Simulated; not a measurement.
A surface is cut from this relaxed crystal of Ga2Pt:

```cif
data_structure
_symmetry_space_group_name_H-M 'Fm-3m'
_symmetry_Int_Tables_number 225
_cell_length_a 6.0082
_cell_length_b 6.0082
_cell_length_c 6.0082
_cell_angle_alpha 90.000
_cell_angle_beta 90.000
_cell_angle_gamma 90.000
_cell_volume 216.88
loop_
_atom_site_label
_atom_site_type_symbol
_atom_site_symmetry_multiplicity
_atom_site_Wyckoff_symbol
_atom_site_fract_x
_atom_site_fract_y
_atom_site_fract_z
_atom_site_occupancy
Ga1 Ga 8 c 0.25000 0.75000 0.75000 1
Pt1 Pt 4 a 0.00000 0.00000 0.00000 1
```

Miller indices refer to the conventional cell of Fm-3m (No. 225), a = 6.008 Å, b = 6.008 Å, c = 6.008 Å, α = 90.00°, β = 90.00°, γ = 90.00°.

The (111) slab of 9 planes, 8.7 Å thick with 15 Å of vacuum as cut; outer planes Ga (top) and Ga (bottom).

Level of theory: DFT PBE, scalar-relativistic, plane waves, PAW. Cutoff 420 eV; k points 9×9×1 on the computed 9-atom cell (Γ-centred); Gaussian smearing, width 0.10 eV; no spin polarisation. A dipole correction removes the field between periodic images along c.

Results for the relaxed slab:

* Surface energy (mean of both faces): 0.77 J/m²
* Work function: 4.24 eV

Relaxation lowers the energy by 0.043 J/m² a face; the largest move is 0.198 Å.

```
plane (bottom to top)  atoms  spacing to next, bulk (Å)  relaxed (Å)  change (%)
                    1     Ga                      0.867        0.708       -18.4
                    2     Pt                      0.867        0.827        -4.6
                    3     Ga                      1.734        1.750        +0.9
                    4     Ga                      0.867        0.853        -1.7
                    5     Pt                      0.867        0.853        -1.7
                    6     Ga                      1.734        1.750        +0.9
                    7     Ga                      0.867        0.827        -4.6
                    8     Pt                      0.867        0.708       -18.4
                    9     Ga
```

Slabs this thin can still miss converged surface energies by a few hundredths of a J/m² and work functions by about a tenth of an eV. Other terminations of this plane can be more stable.

Spin-orbit coupling is left out, which matters for the bands of heavy elements.

γ = (E_slab − N·E_bulk)/2A = 1.493 eV / (2 × 15.63 Å²) = 47.8 meV/Å² = 0.77 J/m², with N = 9 atoms. The cut crosses 2 bonds a cell (neighbours within 10 % of the shortest distances), so each costs 0.75 eV on this count.

The cut runs between neighbouring Ga–Pt–Ga trilayers, leaving the slab stoichiometric and each outer Ga atom short of the one Pt neighbour along the surface normal. The three Pt neighbours that remain all lie below it, so the Ga sinks towards the Pt plane and strengthens those bonds. The 18.4 % contraction looks dramatic, but it is measured against a small spacing. Because these bonds run mostly sideways, their lengths change far less, in keeping with the modest relaxation energy. Every spacing within a trilayer shrinks, while both gaps between trilayers widen slightly.

The work function is closer to that of elemental gallium than to that of platinum, as a Ga-terminated face would suggest. Electron transfer towards the more electronegative Pt probably contributes, through a surface dipole with its positive side outwards. The 0.75 eV per bond is not a pure Ga–Pt bond energy, since the cut also severs longer Ga–Ga contacts and the remaining metallic bonds readjust.

Wall-clock times, where recorded: PBE cell relaxation (3 atoms), 7.3 s; PBE single point (2 runs, 3 to 9 atoms), 3.8 to 14 s each; PBE relaxation (9 atoms), 56 s. They ran on 4 threads of Arm Neoverse V1. Launch command: `dft run input.yaml --threads 4 --pin off --max-ram 10240MiB --backend cpu --events-out ev --progress --plain --runs-dir out`. The times give a sense of scale, and aren't a controlled comparison. The hosts were shared with other jobs. The program was a development build.
